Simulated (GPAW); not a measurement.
# CuO (P1) in GPAW: single point with PBE

Aim: the single point of CuO with PBE.

Program: GPAW 26.7.0. These are calculated values, not measurements. Logs are shortened: lines on timing, memory, paths and dates and some standing lists are left out, and cuts for length are marked. The log counts tension as positive stress, the text compression.

## Step 1: The cell of the first run

The typed cell holds 4 atoms: a = 2.883 Å, b = 2.899 Å, c = 5.178 Å, α = 95.58°, β = 94.58°, γ = 73.84°.

## Step 2: Single point, PBE

run.py reads:

```python
from ase import Atoms
from ase.dft.bandgap import bandgap
from ase.io import write
from ase.units import GPa
from gpaw import GPAW, PW

atoms = Atoms(['Cu', 'Cu', 'O', 'O'],
              cell=[[2.30557528, -1.72961264, 0.07280659],
                    [2.31575566, 1.7435441, 0.04814864],
                    [-0.70809278, -0.03896755, 5.12906913]],
              scaled_positions=[[0.01425322, 0.47964541, 0.06043223],
                                [0.47087971, 0.15406821, 0.47412017],
                                [0.56926815, 0.29603286, 0.26394272],
                                [0.44559892, 0.57025351, 0.70150487]],
              pbc=True)

calc = GPAW(mode=PW(650),
            xc='PBE',
            kpts={'size': (8, 8, 4), 'gamma': True},
            occupations={'name': 'fermi-dirac', 'width': 0.05},
            nbands=33,
            maxiter=120,
            txt='gpaw.txt')
atoms.calc = calc
energy = atoms.get_potential_energy()
forces = atoms.get_forces()
stress = atoms.get_stress()
calc.write('gs.gpw')
write('result.traj', atoms)
print(f'Energy: {energy:.6f} eV')
print('Forces (eV/A):')
print(forces.round(4))
print('Stress (GPa):', (stress / GPa).round(3))
print('Fermi level:', round(calc.get_fermi_level(), 4), 'eV')
print(f'Gap: {bandgap(calc)[0]:.4f} eV, direct: {bandgap(calc, direct=True)[0]:.4f} eV')
```

Potentials or basis: GPAW PAW data sets (gpaw-data 1.2.1), pw.

Run with:

```console
> OMP_NUM_THREADS=1 python run.py
```

gpaw.txt:

```text
__  _  _
 | _ |_)|_||  |
 |__||  | ||/\| - 26.7.0

Input parameters:
  mode=PW(ecut=650.0),
  kpts=MonkhorstPack(size=(8, 8, 4), gamma=True),
  maxiter=120,
  nbands=33,
  occupations=Occupations(name='fermi-dirac', width=0.05),
  xc=XC(name='PBE')

Diagonalizing LCAO Hamiltonian
Converting LCAO to pw mode

         O

       Cu
         O
        Cu

Atoms  # Å, Bohr magnetons
|   | symbol |        x |         y |        z |    initial magnetic moments |
|---|--------|----------|-----------|----------|-----------------------------|
| 0 |     Cu | 1.100812 |  0.809275 | 0.334093 | ( 0.0000,  0.0000,  0.0000) |
| 1 |     Cu | 1.106712 | -0.564290 | 2.473496 | ( 0.0000,  0.0000,  0.0000) |
| 2 |      O | 1.811134 | -0.478752 | 1.409481 | ( 0.0000,  0.0000,  0.0000) |
| 3 |      O | 1.851199 |  0.196213 | 3.657966 | ( 0.0000,  0.0000,  0.0000) |

Unit cell  # Å
| periodic |         x |         y |        z |  lengths |    angles |
|----------|-----------|-----------|----------|----------|-----------|
|      yes |  2.305575 | -1.729613 | 0.072807 | 2.883147 | 95.584295 |
|      yes |  2.315756 |  1.743544 | 0.048149 | 2.899136 | 94.578744 |
|      yes | -0.708093 | -0.038968 | 5.129069 | 5.177863 | 73.835590 |

Number of symmetries: 1
Symmetry operations  # r_c * U_cc + t_c -> r_c
|   | kind |            matrix            |
|---|------|------------------------------|
| 0 |  E   |  1, 0, 0,  0, 1, 0,  0, 0, 1 |

BZ-sampling:
  Number of BZ points: 256
  Number of IBZ points: 132

  Monkhorst-Pack size: [8, 8, 4]
  Monkhorst-Pack shift: [0.0625, 0.0625, 0.125]

K-points  # in reciprocal-cell coordinates
|     |                                coordinates |     weight |
|-----|--------------------------------------------|------------|
|   0 | (  0.00000000,   0.00000000,   0.00000000) | 0.00390625 |
|   1 | (  0.00000000,   0.00000000,   0.25000000) | 0.00781250 |
|   2 | (  0.00000000,   0.00000000,   0.50000000) | 0.00390625 |
|   3 | (  0.00000000,   0.12500000,  -0.25000000) | 0.00781250 |
|   4 | (  0.00000000,   0.12500000,   0.00000000) | 0.00781250 |
|   5 | (  0.00000000,   0.12500000,   0.25000000) | 0.00781250 |
|   6 | (  0.00000000,   0.12500000,   0.50000000) | 0.00781250 |
|   7 | (  0.00000000,   0.25000000,  -0.25000000) | 0.00781250 |
|   8 | (  0.00000000,   0.25000000,   0.00000000) | 0.00781250 |
|   9 | (  0.00000000,   0.25000000,   0.25000000) | 0.00781250 |
| ... |                                            |            |
| 131 | (  0.50000000,   0.50000000,   0.50000000) | 0.00390625 |

Plane wave coefficients: 1574
Cutoff: 650.0 eV

Spin-components: 1 (collinear spins)
Bands:           33
Projectors:      22
Spin-degeneracy: 2
Datatype:        complex128

Parallelization:
  kpt:    1
  domain: 1
  band:   1

Density:
  Valence electrons: 34.0
  Components: 1
  Grid points: [18 18 32]
  Charge: 0.0  # |e|

Potential:
  Grid points: [18 18 32]

species:
  Cu:
    name:    Copper
    Z:       29.0
    valence: 11
    core:    18
    charge:  0.0  # [|e|]
    compensation charges:
      type: gauss
      rc: 0.33  # [Å]
      lmax: 2
    cutoffs:
      filter: 2.06  # [Å]
      core: 2.43  # [Å]
    projectors
    | kind |    occ | energy [eV] | rcut [Å] |
    |------|--------|-------------|----------|
    |   4s |  1.000 |      -4.609 |    1.164 |
    |   4p |  0.000 |      -0.698 |    1.164 |
    |   3d | 10.000 |      -5.039 |    1.058 |
    |    s |        |      22.603 |    1.164 |
    |    p |        |      26.513 |    1.164 |
    |    d |        |      22.172 |    1.058 |

    Using partial waves for Cu as LCAO basis

  O:
    name:    Oxygen
    Z:       8.0
    valence: 6
    core:    2
    charge:  0.0  # [|e|]
    compensation charges:
      type: gauss
      rc: 0.21  # [Å]
      lmax: 2
    cutoffs:
      filter: 1.17  # [Å]
      core: 0.83  # [Å]
    projectors
    | kind |    occ | energy [eV] | rcut [Å] |
    |------|--------|-------------|----------|
    |   2s |  2.000 |     -23.961 |    0.688 |
    |   2p |  4.000 |      -9.029 |    0.598 |
    |    s |        |       3.251 |    0.688 |
    |    p |        |      18.182 |    0.598 |
    |    d |        |       0.000 |    0.619 |

    Using partial waves for O as LCAO basis

Reference energy: -94124.608285  # eV

eigensolver:
  PPCG
  Converge bands: occupied
  niter=2

density mixing:
  MSR1-Mixer
  Pratt-step length: 0.05
  Maximum mixing coefficient: 0.75
  Old densities: 10
  SVD Regularization: 0.005
  Good broyden scale: 1.0
  Trust region scale: 1.0
  Backstep threshold: 4.0
  History deletion threshold: 6.0
  Fourier metric: weight=20.0, sigma=0.015

occupation numbers:
  Fermi-Dirac:
    width: 0.0500  # eV

poisson solver:
  ecut: 5200.0  # eV

xc functional:
  name: PBE with 2 nearest neighbor stencil

convergence criteria:
- Maximum [total energy] change in last 3 cyles: 0.0005 eV / valence electron
- Maximum integral of absolute [dens]ity change: 0.0001 electrons / valence electron
- Maximum integral of absolute [eigenst]ate change: 4e-08 eV^2 / valence electron
maximum number of iterations: 120

SCF iterations
|iter     | |      energy | eigst |  dens |
|---------|-|-------------|-------|-------|
|iter:   1| |  -16.910835 | +0.32 |       |
|iter:   2| |  -14.065905 | -1.69 | -0.88 |
|iter:   3| |  -11.420138 | -1.10 | -0.96 |
|iter:   4| |   -9.984181 | -2.18 | -1.19 |
|iter:   5| |   -9.580309 | -2.15 | -1.38 |
|iter:   6| |   -9.482429 | -2.61 | -1.59 |
|iter:   7| |   -9.409182 | -2.64 | -1.74 |
|iter:   8| |   -9.381177 | -3.72 | -1.98 |
|iter:   9| |   -9.380541 | -4.37 | -2.57 |
|iter:  10| |   -9.379932c| -5.13 | -2.88 |
|iter:  11| |   -9.380005c| -5.37 | -3.21 |
|iter:  12| |   -9.380027c| -6.63 | -3.87 |
|iter:  13| |   -9.380023c| -7.46c| -4.34c|

Converged in 13 steps
Energy contributions relative to reference atoms: (reference = -94124.608285)

Energy contributions:
  Kinetic:          84.230772
  Coulomb:         -71.301281
  Zero:              0.631097
  External:          0.000000
  Xc:              -22.929924
  Entropy:          -0.021376
  Spinorbit:         0.000000
  ----------------------------
  Free energy:      -9.390711
  Extrapolated:     -9.380023

dipole moment: (-6.844033, 1.348576, -7.511829)  # |e|*Ang

Fermi level: 6.836
Eigenvalues  # (at kpt = [0.000, 0.000, 0.000])
| band index |      eig [eV] | occ [0-2] |
|------------|---------------|-----------|
|          0 |       -15.877 |     2.000 |
|        ... |               |           |
|          8 |         2.692 |     2.000 |
|          9 |         3.176 |     2.000 |
|         10 |         4.184 |     2.000 |
|         11 |         4.392 |     2.000 |
|         12 |         4.532 |     2.000 |
|         13 |         4.805 |     2.000 |
[... 8 lines left out ...]
|         22 |        21.601 |     0.000 |
|         23 |        22.748 |     0.000 |
|        ... |               |           |
|         32 |        30.379 |     0.000 |

No gap
No difference between direct/indirect transitions

Forces  # eV/Ang
|         x |        y |         z |
|-----------|----------|-----------|
|   0.09818 |  1.36570 |  -3.71261 |  # Cu   0
| -28.51731 | -7.57610 |  34.02502 |  # Cu   1
|  24.69193 |  2.39238 | -36.96087 |  # O    2
|   3.72650 |  3.81811 |   6.64787 |  # O    3

Stress tensor  # eV/Ang^3
|         x |         y |         z |
|-----------|-----------|-----------|
| -0.575536 | -0.068345 |  0.522151 |
| -0.068345 | -0.174831 | -0.007299 |
|  0.522151 | -0.007299 | -1.173750 |

# Writing to gs.gpw (mode='')
```

Wall time 3.2 min (1 thread of Arm Neoverse V1, shared host); peak memory 0.29 GiB.

Results:

| Quantity | Value |
| --- | --- |
| Free energy | -9.3907 eV |
| Pressure | 102.8 GPa |
| Largest force | 45.037 eV/Å |
| Band gap on the k mesh | none (metal or under the smearing width) |

Forces in eV/Å, atoms in the order of the input:
```
Cu    0.098   1.366  -3.713
Cu  -28.517  -7.576  34.025
O    24.692   2.392 -36.961
O     3.727   3.818   6.648
```

Caveat: with this Cu data set, volumes or pressures lay over 1.5 % or 2 GPa off other programs in two to four cells of ten; the cutoff is short for stress and forces, so pressures can be off by a GPa or more; the cell as given lies far from equilibrium; so large a pressure means that the cell lies far from this level's equilibrium, or that cutoff or potentials fall short; the run has no spin polarisation; semilocal functionals often make such compounds metallic where correlation or magnetic order opens a gap, which also shifts bond lengths.
